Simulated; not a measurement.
**BaTi4O9: ab initio molecular dynamics**

Level of theory: DFT PBE+U, scalar-relativistic, plane waves, PAW. Cutoff 420 eV, shifted (0.5, 0.0, 0.5 steps) 4×1×2 k-points, Fermi–Dirac smearing of 0.3 eV. The mesh is coarse. U_eff on d shells: Ti 4 eV. No spin polarisation.

28 atoms, starting at 1.12 times the perfect crystal's volume (space group Pmmn); Langevin thermostat at 3500 K (friction 0.02 fs⁻¹), fixed cell; 26 steps of 2 fs. The run is short and not equilibrated.

First frame:

```
CELL_PARAMETERS angstrom
3.97415 0.00000 0.00000
0.00000 15.37595 0.00000
0.00000 0.00000 6.63677
ATOMIC_POSITIONS crystal
Ba 0.95251 0.49946 0.25387
Ba 0.49894 0.01946 0.74630
Ti 0.54079 0.37855 0.73277
Ti 0.93108 0.11907 0.25438
Ti 0.46005 0.62935 0.76832
Ti 0.04769 0.88534 0.27681
Ti 0.53333 0.29684 0.19402
Ti 0.05799 0.20541 0.82092
Ti 0.50006 0.72153 0.23090
Ti 0.90989 0.79705 0.83297
O 0.49836 0.50210 0.72686
O 0.01176 0.00152 0.34526
O 0.59565 0.35489 0.42373
O 0.02385 0.14758 0.57803
O 0.48143 0.66917 0.49427
O 0.95717 0.86294 0.62222
O 0.59582 0.39830 0.03692
O 0.94708 0.09858 0.96073
O 0.48613 0.60974 0.08395
O 0.96082 0.90326 0.99173
O 0.03770 0.26121 0.13462
O 0.56378 0.23542 0.82456
O 0.00725 0.73796 0.21481
O 0.51116 0.74543 0.88213
O 0.04765 0.32589 0.71082
O 0.53322 0.15880 0.28392
O 0.02486 0.65451 0.75848
O 0.50858 0.85614 0.27174
```

```yaml
Mean_temperature_over_the_second_half: 2552 K
Mean_pressure_over_the_second_half_kinetic_part_included: -3.2 GPa
Mean_potential_energy_above_the_perfect_crystal_relaxed_at_volume_ratio_1;_besides_heat_the_difference_comes_from_the_volume_12_%_larger;_its_own_run_had_another_smearing_without_effect_beside_its_gap: 351 meV/atom
Mean-square_drift_of_Ba_from_first_to_last_step_mean_shift_of_all_atoms_removed: 0.14 Å²
Mean-square_drift_of_O_from_first_to_last_step_mean_shift_of_all_atoms_removed: 0.23 Å²
Mean-square_drift_of_Ti_from_first_to_last_step_mean_shift_of_all_atoms_removed: 0.19 Å²
```

Along the run (potential energy from its first value; pressure with the kinetic part):

```
t (fs) T (K)  ΔE_pot (meV/atom) P (GPa)
   0.0   3375                0.0     -5.3
   2.0   3082               -2.8     -6.1
   4.0   3122                0.6     -6.2
   6.0   2938                8.5     -6.3
   8.0   2704               21.4     -6.0
  10.0   2897               38.7     -4.9
  12.0   2632               60.2     -4.1
  14.0   2339               83.6     -3.2
  16.0   2341              108.6     -2.2
  18.0   2261              136.4     -1.3
  20.0   2147              156.3     -1.0
  22.0   2277              166.8     -1.0
  24.0   2520              172.9     -1.1
  26.0   2520              170.2     -1.9
  28.0   2716              161.3     -2.8
  30.0   2947              153.7     -3.5
  32.0   2888              151.4     -4.1
  34.0   2582              152.1     -4.4
  36.0   2737              152.6     -4.1
  38.0   2683              154.5     -3.7
  40.0   2519              162.1     -3.3
  42.0   2610              173.6     -2.7
  44.0   2170              179.2     -2.7
  46.0   2378              178.8     -2.4
  48.0   2280              176.5     -2.6
  50.0   2271              173.0     -3.0
  52.0   2426              168.6     -3.5
```

Cost: 1 run of about 45 core-minutes (earlier runs that led there not counted), on AMD EPYC (Zen 3) (shared hosts).